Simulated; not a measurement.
Runs of the program on PbO (Litharge). Symmetry: P4/nmm, No. 129, tetragonal system. Conventional cell: a = 3.990 Å, b = 3.990 Å, c = 5.010 Å, α = 90.00°, β = 90.00°, γ = 90.00°. Pb (site symmetry 4mm) is surrounded by 4 O at 2.33 Å. O (site symmetry -4m2) has 4 Pb at 2.33 Å as nearest neighbours.

```tsv
task	level	potentials or basis	k mesh	cutoff (eV)	smearing	basis error allowed	gap on the mesh (eV)	pressure (GPa)	largest force (eV/Å)
single point	PBEsol	all-electron LAPW, scalar-relativistic	4 × 4 × 4	294	fermi-dirac 0.03 eV	0.002 eV/atom	1.09	-0.9	0.33
dielectric tensor	PBEsol	all-electron PAW datasets made for the crystal	7 × 7 × 6	360	fixed	-	1.36	-	-
phonons	PBEsol	all-electron LAPW, scalar-relativistic	7 × 7 × 6	314	fermi-dirac 0.05 eV	0.002 eV/atom	1.36	-	0.33
band structure	r2SCAN	all-electron LAPW, scalar-relativistic	7 × 7 × 6	294	fermi-dirac 0.05 eV	0.002 eV/atom	1.71	(a)	0.40
band structure	PBEsol	all-electron LAPW, scalar-relativistic	7 × 7 × 6	294	fermi-dirac 0.05 eV	0.002 eV/atom	1.36	-0.9	0.33
```

Alike in all rows: no spin polarisation; cell as given.

**Question.** Fill in the values left out.

**Answer.** (a) -0.3.

Caveats: spin-orbit coupling is left out, which as a rule narrows the gap of such compounds by several tenths of an eV; an odd mesh through Γ misses points on the zone boundary, where band edges often lie (some runs); the mesh misses the band edges, which the band path finds closer together (some runs).

A k mesh can miss the band edges, and the runs leave out spin-orbit coupling on Pb.

The runs don't all hold the same shells in valence.

Runs at the PBE level aren't shown here.

Time and hardware: 5 timed runs behind this took 13 s to 6.3 min of wall time each (median 35 s), on 2 threads of Arm Neoverse V2. Of these: PBEsol single point (4 atoms), 13 s; PBEsol band structure (4 atoms), 34 s; r2SCAN band structure (4 atoms), 35 s; PBEsol phonon run, 6.3 min. Launch command of the longest: `dft run input.yaml --threads 2 --pin off --max-ram 8192MiB --backend cpu --events-out ev --progress --plain --runs-dir out`. Each time covers all that its run computed. The hosts were shared, and the program was a development build.
